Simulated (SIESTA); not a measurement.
**GaCuSe2 under changes of volume**

One of the cells (21.759 Å³/atom); the others are scaled copies at fixed shape and fractional positions:

```xyz
8
Lattice="-2.8096 2.8096 5.5130 2.8096 -2.8096 5.5130 2.8096 2.8096 -5.5130" Properties=species:S:1:pos:R:3 pbc="T T T"
Se    1.4048   -1.4013    4.1348
Se    1.4013    1.4048    6.8913
Se    1.4048    4.2108   -1.3783
Se    1.4083    1.4048    1.3783
Ga    2.8096    0.0000    2.7565
Ga    0.0000    0.0000    5.5130
Cu    0.0000    2.8096    2.7565
Cu    0.0000    0.0000    0.0000
```

* Program: SIESTA 5.4.2
* Functional: LDA
* Potentials or basis: PseudoDojo 0.4 standard (LDA files)
* Basis: DZP (energy shift 0.003 Ry; two zetas on semicore shells)
* Grid cutoff: 800 Ry
* Energy shift: 0.003 Ry
* k mesh: 5 × 5 × 5
* Occupations: fermi-dirac, width 0.05 eV
* Spin: no spin polarisation

```csv
volume (Å³/atom),energy over the lowest point (meV/atom),pressure (GPa),gap on the mesh (eV),largest force (eV/Å)
20.453,?,?,?,?
20.888,1.26,1.3,0.49,0.527
21.323,0.00,-0.3,0.38,0.493
21.759,2.96,-1.8,0.28,0.464
22.194,9.63,-3.1,0.18,0.435
22.629,19.55,-4.2,0.08,0.410
23.064,32.36,-5.2,none,0.385
```

**Question.** What does the run at 20.453 Å³/atom give?

**Answer.** Energy over the lowest point 7.32 meV/atom; pressure 3.2 GPa; gap on the mesh 0.61 eV; largest force 0.561 eV/Å.

Worked out: A Birch-Murnaghan fit of order 3 (a polynomial in V^(-2/3)) to the other rows has its minimum at 21.23 Å³/atom with B0 = V·E''(V) = 78 GPa and B' = 5.2 at fixed shape and positions, which overstates the stiffness. It gives 7.29 meV/atom at 20.453 Å³/atom, against the run's 7.32, and -dE/dV = 3.2 GPa, against 3.2.

Energies are extrapolated to zero smearing.

Caveats: short orbitals over semicore shells can move pressures by several GPa; the basis of atomic orbitals isn't converged, which shifts pressures, moduli and gaps; an odd mesh through Γ misses points on the zone boundary, where band edges often lie (some runs); the run has no spin polarisation (some runs). Spin-orbit coupling on Ga, Se is left out.

A gap of «none» marks a metal or a gap under the smearing width.

Run times: 7 timed runs behind this (LDA single point; inputs of 8 atoms) needed 3.3 to 3.7 min of wall time each (median 3.4 min), on one thread of Arm Neoverse V2. Launch command of the longest: `siesta GaCuSe2.fdf > GaCuSe2.out 2>&1`. The hosts were shared, so the times are rough.
